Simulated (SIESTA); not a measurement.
# TiAs: relaxation of cell and atoms with PBEsol

The system is TiAs.

```xyz
4
Lattice="3.6802 0.0000 0.0000 -1.8401 3.1871 0.0000 0.0000 0.0000 6.0237" Properties=species:S:1:pos:R:3 pbc="T T T"
As    0.0000    2.1248    1.5059
As    1.8401    1.0624    4.5178
Ti    0.0000    0.0000    0.0000
Ti    0.0000    0.0000    3.0118
```

The cell is a database's computed one.

```yaml
Program: SIESTA 5.4.2
Task: relaxation of cell and atoms
Functional: PBEsol
Potentials_or_basis: PseudoDojo 0.4 standard (PBEsol files)
Basis: DZP (energy shift 0.003 Ry; two zetas on semicore shells)
Grid_cutoff: 1200 Ry
Energy_shift: 0.003 Ry
k_mesh: 6 × 6 × 4
Occupations: fermi-dirac, width 0.05 eV
Spin: no spin polarisation
optimiser: Broyden
force_tolerance: 0.01 eV/Å
stress_tolerance_GPa: 0.05
```

The relaxed volume is 17.34 Å³/atom, the relaxed cell is a = 3.625 Å, b = 3.625 Å, c = 6.094 Å, α = 90.00°, β = 90.00°, γ = 120.00° and the space group after relaxing (to 0.05 Å) is P6_3/mmc (No. 194). The energy gained by relaxing is 4.3 meV/atom and the ionic steps are 7. The pressure after relaxing is 0.0 GPa and the band gap on the k mesh is none (metal or under the smearing width).

Step by step:
| step | energy change (eV) | largest force (eV/Å) | pressure (GPa) | volume (Å³) |
| --- | --- | --- | --- | --- |
| 1 | 0.0000 | 0.0000 | -1.87 | 70.65 |
| 2 | -0.0021 | 0.0000 | -1.64 | 70.51 |
| 3 | -0.0110 | 0.0001 | 0.08 | 69.48 |
| 4 | 0.0580 | 0.0002 | -5.59 | 73.04 |
| 5 | -0.0159 | 0.0004 | -0.86 | 69.80 |
| 6 | -0.0172 | 0.0002 | -0.18 | 69.46 |
| 7 | -0.0173 | 0.0002 | -0.01 | 69.36 |

Final structure:
```cif
data_structure
_symmetry_space_group_name_H-M 'P 1'
_symmetry_Int_Tables_number 1
_cell_length_a 3.6252
_cell_length_b 3.6252
_cell_length_c 6.0942
_cell_angle_alpha 90.000
_cell_angle_beta 90.000
_cell_angle_gamma 120.002
_cell_volume 69.36
loop_
_atom_site_label
_atom_site_type_symbol
_atom_site_fract_x
_atom_site_fract_y
_atom_site_fract_z
_atom_site_occupancy
As1 As 0.33333 0.66667 0.25000 1
As2 As 0.66667 0.33333 0.75000 1
Ti1 Ti 0.00000 0.00000 0.00000 1
Ti2 Ti 0.00000 0.00000 0.50000 1
```

Run time: 18 min on 1 thread of Arm Neoverse V1, with other jobs on the host, peak memory 0.83 GiB.

Caveat: the basis of atomic orbitals isn't converged, which shifts pressures, moduli and gaps.
